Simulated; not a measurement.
**NbW and the effect of the pressure**

The cell as given:

```
W Nb
1.0
     1.61743   -2.27363    0.00000
     1.61743    2.27363    0.00000
     0.00000    0.00000    4.59849
W Nb
1 1
Direct
  0.50000 0.50000 0.50000
  0.00000 0.00000 0.00000
```

The cell comes from a database or a generator and needn't be the stable form of this composition.

Kept alike: task relaxation of cell and atoms; functional PBEsol; k mesh 10 × 10 × 6; occupations fermi-dirac, width 0.05 eV; no spin polarisation. Program: an electronic-structure code, all-electron LAPW, scalar-relativistic. The mesh is that of the run's cell of 2 atoms. No spin-orbit coupling.

| pressure, P (GPa) | volume (Å³/atom) | first edge of the run's cell (Å) | third edge of the run's cell (Å) |
| --- | --- | --- | --- |
| 0 | 16.434 | 2.766 | 4.553 |
| 5 | 16.120 | 2.749 | 4.521 |
| 10 | 15.834 | 2.734 | 4.491 |
| 20 | 15.327 | 2.706 | 4.439 |
| 30 | 14.885 | 2.680 | 4.396 |

The relaxations keep at least the cell's symmetry (Cmmm). For a metal such a mesh leaves the last digits unconverged. The runs follow the start's structure, whether or not it is the stable one at these pressures. P is the pressure aimed at, which the runs meet within some hundredths to tenths of a GPa.

**Question.** What does the pressure change here?

**Answer.** The volume falls from 16.434 to 14.885 Å³/atom between 0 and 30 GPa. The volume falls ever more slowly, since the solid stiffens under load. At the pressures aimed at, which the runs meet within some tenths of a GPa, the step from 0 to 5 GPa gives a mean bulk modulus near 259 GPa, the last step 342 GPa. The first edge of the run's cell falls from 2.766 to 2.680 Å between 0 and 30 GPa. The third edge of the run's cell falls from 4.553 to 4.396 Å between 0 and 30 GPa.

Cost: 5 timed runs behind this (PBEsol cell relaxation; inputs of 2 atoms) took 7.2 to 8.2 min of wall time each (median 7.4 min), on one thread of Intel Xeon at 2.5 GHz (Skylake/Cascade Lake). Launch command: `dft run input.yaml --threads 1 --pin off --max-ram 3072MiB --backend cpu --events-out ev --progress --plain --runs-dir out`. The hosts were shared, so the times are rough. The program was a development build.
